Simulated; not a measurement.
# AlPt3: properties at the relaxed cell

The task here is to estimate one member of a computed series from the others.

Computed with an electronic-structure code (DFT PBE, scalar-relativistic, plane waves, PAW, unless a step's input says otherwise).

### The system as given

Symmetry: Pm-3m, No. 221, cubic system. The conventional cell has a = 3.919 Å, b = 3.919 Å, c = 3.919 Å, α = 90.00°, β = 90.00°, γ = 90.00°. Al (site symmetry m-3m) has 12 Pt at 2.77 Å as nearest neighbours. Around Pt (site symmetry 4/mmm) lie 4 Al at 2.77 Å and 8 Pt at 2.77 Å.

As a file:

```
Al Pt
1.0
     3.91933    0.00000    0.00000
     0.00000    3.91933    0.00000
     0.00000    0.00000    3.91933
Al Pt
1 3
Direct
  0.00000 0.00000 0.00000
  0.00000 0.50000 0.50000
  0.50000 0.50000 0.00000
  0.50000 0.00000 0.50000
```

It goes back to an entry of the Materials Project, which need not be the stable form.

This cell was relaxed beforehand with the same method: volume 15.05 Å³/atom, gap on the mesh none (metal).

The first run:

Input file input.yaml:

```yaml
crystal:
  lattice:
    - [3.9193309364, 0.0, 0.0]
    - [0.0, 3.9193309364, 0.0]
    - [0.0, 0.0, 3.9193309364]
  atoms:
    - { symbol: Al, position: [0.0, 0.0, 0.0] }
    - { symbol: Pt, position: [0.0, 0.5, 0.5] }
    - { symbol: Pt, position: [0.5, 0.5, 0.0] }
    - { symbol: Pt, position: [0.5, 0.0, 0.5] }
basis:
  ecutwfc: 420
kpoints:
  mp_grid: { grid: [12, 12, 12] }
hamiltonian:
  xc: pbesol
scf:
  occupations: { method: gaussian, width: 0.1 }
output:
  forces: true
  stress: true
  eigenvalues: true
  write_density: true
  write_potential: true
  elf: true
  volumetric_format: npy
relax:
  adjacent_minimum: "off"
  f_tol: 0.005
  max_steps: 50
  cell: { stress_tol: 0.05 }
```

Command:

```bash
$ dft run input.yaml --threads 1 --pin off --max-ram 2560MiB --backend cpu --events-out ev --progress --plain --runs-dir out
```

Steps of the session up to this table: Relaxing with PBEsol; Relaxing with PBE+D3(BJ); The cell under LDA.

One of the session's tables, all rows but one given; the rest of the session is left out.

It belongs to the step «Relaxed cells side by side». 

| functional | a (Å) | b (Å) | c (Å) | volume (Å³/atom) |
| --- | --- | --- | --- | --- |
| PBE | 3.919 | 3.919 | 3.919 | 15.05 |
| PBEsol | 3.874 | 3.874 | 3.874 | 14.54 |
| PBE+D3(BJ) | ? | ? | ? | ? |
| LDA | 3.849 | 3.849 | 3.849 | 14.26 |

**Question.** Estimate the row for PBE+D3(BJ).

The run gave: a (Å): 3.877; b (Å): 3.877; c (Å): 3.877; volume (Å³/atom): 14.57. In the column «a (Å)» it lies between PBEsol (3.874) and PBE (3.919).

Wall time of the runs with 4 atoms in the input, where recorded: PBE cell relaxation, 24 s; LDA cell relaxation, 1.9 min; PBEsol cell relaxation, 2.1 min; PBE+D3(BJ) cell relaxation, 2.2 min. They ran on one thread of AMD EPYC (Zen 3) or Intel Xeon Platinum 8559C (Emerald Rapids). This isn't a like-for-like benchmark. The hosts were shared, so the times are rough. The program was a development build.
